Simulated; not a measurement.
## CuPt under changes of volume

One of the cells (13.644 Å³/atom); the others are scaled copies at fixed shape and fractional positions:

```
Pt Cu
1.0
     1.36230    0.78652    4.24445
    -1.36230    0.78652    4.24445
     0.00000   -1.57305    4.24445
Pt Cu
1 1
Direct
  0.50000 0.50000 0.50000
  0.00000 0.00000 0.00000
```

The cell comes from a database or a generator and needn't be the stable form of this composition.

- Program: an electronic-structure code
- Functional: PBEsol
- Potentials or basis: built-in PAW
- Cutoff: 420 eV (not typed: the program's choice for these potentials)
- k mesh: 11 × 11 × 11
- Occupations: methfessel-paxton, width 0.2 eV
- Spin: no spin polarisation

```tsv
volume (Å³/atom)	energy over the lowest point (meV/atom)	pressure (GPa)
12.825	19.40	11.3
13.098	5.12	5.6
13.371	0.00	0.5
13.644	2.95	-3.9
13.916	13.00	-7.8
14.189	?	?
14.462	51.11	-14.3
```

Task: What does the run at 14.189 Å³/atom give?

Result: Energy over the lowest point 29.31 meV/atom; pressure -11.3 GPa.

Worked out: A Birch-Murnaghan fit of order 3 (a polynomial in V^(-2/3)) to the other rows has its minimum at 13.40 Å³/atom with B0 = V·E''(V) = 229 GPa and B' = 5.3 at fixed shape and positions, which overstates the stiffness. It gives 29.30 meV/atom at 14.189 Å³/atom, against the run's 29.31, and -dE/dV = -11.3 GPa, against -11.3.

Energies are extrapolated to zero smearing.

Caveats: the PAW data sets come from PBE, with cores solved anew for the run's functional, which leaves a small shift of forces and pressure.

Cost: 7 timed runs behind this (PBEsol single point; inputs of 2 atoms) took 2.7 to 3.7 s of wall time each (median 2.8 s), on 2 threads of Arm Neoverse V1. Launch command: `dft run input.yaml --threads 2 --pin off --max-ram 5632MiB --backend cpu --events-out ev --progress --plain --runs-dir out`. The hosts were shared, so the times are rough. The program was a development build.
